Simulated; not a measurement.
Cd2SeS (P3m1) from a database of computed structures, relaxed with r2SCAN. Space group P3m1 (No. 156), trigonal; conventional cell a = 4.251 Å, c = 6.929 Å, 27.11 Å³ an atom. Around Cd lie 1 S at 2.55 Å and 3 Se at 2.63 Å; around Cd lie 3 S at 2.57 Å and 1 Se at 2.66 Å; around Se lie 4 Cd at 2.63–2.66 Å; around S lie 4 Cd at 2.55–2.57 Å.

The axes x, y and z are those of this cell:
```yaml
crystal:
  lattice:
    - [4.25058, 0.00000, 0.00000]
    - [-2.12529, 3.68111, 0.00000]
    - [0.00000, 0.00000, 6.92932]
  atoms:
    - { symbol: Cd, position: [0.00000, 0.00000, 0.48932] }
    - { symbol: Cd, position: [0.33333, 0.66667, 0.01058] }
    - { symbol: Se, position: [0.33333, 0.66667, 0.62643] }
    - { symbol: S, position: [0.00000, 0.00000, 0.12167] }
```

Unstrained: With PBE the gap is 0.746 eV and direct, at Γ. r2SCAN gives a direct gap of 1.216 eV at Γ. HSE06 gives a direct gap of 1.695 eV at Γ. Meshes: PBE 12×12×4, r2SCAN 12×12×4, HSE06 6×6×4. Strains are changes of length per length. After each strain the atoms were relaxed again with r2SCAN within the symmetry that the strain leaves, so tilts or polar shifts that break it weren't tested; points keep the names that they have in the unstrained zone. Calculated for a static, non-magnetic cell.

**Question.** Estimate what isotropic -4.71 % on every length does to the gap.

**Answer.** PBE: the gap goes from 0.746 to 1.035 eV (+0.289 eV); with r2SCAN the top three valence levels at Γ, grouped 2+1 from the top over 183 meV, become 2+1 over 237 meV. r2SCAN: the gap goes from 1.216 to 1.524 eV (+0.308 eV). HSE06: the gap goes from 1.695 to 2.024 eV (+0.329 eV). The r2SCAN energy rises by 109.6 meV an atom.

**Question.** Estimate what epitaxial +1.51 % in the xy plane, free normal strain -1.44 % does to the gap.

**Answer.** PBE: the gap goes from 0.746 to 0.767 eV (+0.021 eV); with r2SCAN the top three valence levels at Γ, grouped 2+1 from the top over 183 meV, become 2+1 over 68 meV. r2SCAN: the gap goes from 1.216 to 1.239 eV (+0.023 eV). HSE06: the gap goes from 1.695 to 1.716 eV (+0.021 eV). The r2SCAN energy rises by 3.4 meV an atom.

**Question.** Apply isotropic +3.65 % on every length. How far does the gap move, against the unstrained cell?

**Answer.** PBE: the gap goes from 0.746 to 0.520 eV (-0.226 eV); with r2SCAN the top three valence levels at Γ, grouped 2+1 from the top over 183 meV, become 2+1 over 149 meV. r2SCAN: the gap goes from 1.216 to 0.971 eV (-0.245 eV). HSE06: the gap goes from 1.695 to 1.426 eV (-0.269 eV). The r2SCAN energy rises by 50.1 meV an atom.

**Question.** Estimate what uniaxial +3.73 % along y, other directions held does to the gap.

**Answer.** PBE: the gap goes from 0.746 to 0.629 eV (-0.117 eV); with r2SCAN the top three valence levels at Γ, grouped 2+1 from the top over 183 meV, become 1+1+1 over 178 meV. r2SCAN: the gap goes from 1.216 to 1.093 eV (-0.123 eV). HSE06: the gap goes from 1.695 to 1.563 eV (-0.132 eV). The r2SCAN energy rises by 9.2 meV an atom.

Spin-orbit coupling is left out.

The meshes of the hybrids are coarse, so their gaps aren't converged to the digits shown.

The splittings at Γ are without spin-orbit coupling, which regroups them where it is of like size or larger.

Wall times with 4 atoms in the input: PBE single point (5 runs), 6.5 to 22 s each; r2SCAN single point (5 runs), 18 to 46 s each; HSE06 single point (5 runs), 2 to 3.5 min each. They ran on 4 threads of Arm Neoverse V1. Launch command: `dft run input.yaml --threads 4 --pin off --max-ram 4608MiB --backend cpu --events-out ev --progress --plain --runs-dir out`. This isn't a like-for-like benchmark. The hosts were shared, so the times are rough. The program was a development build.
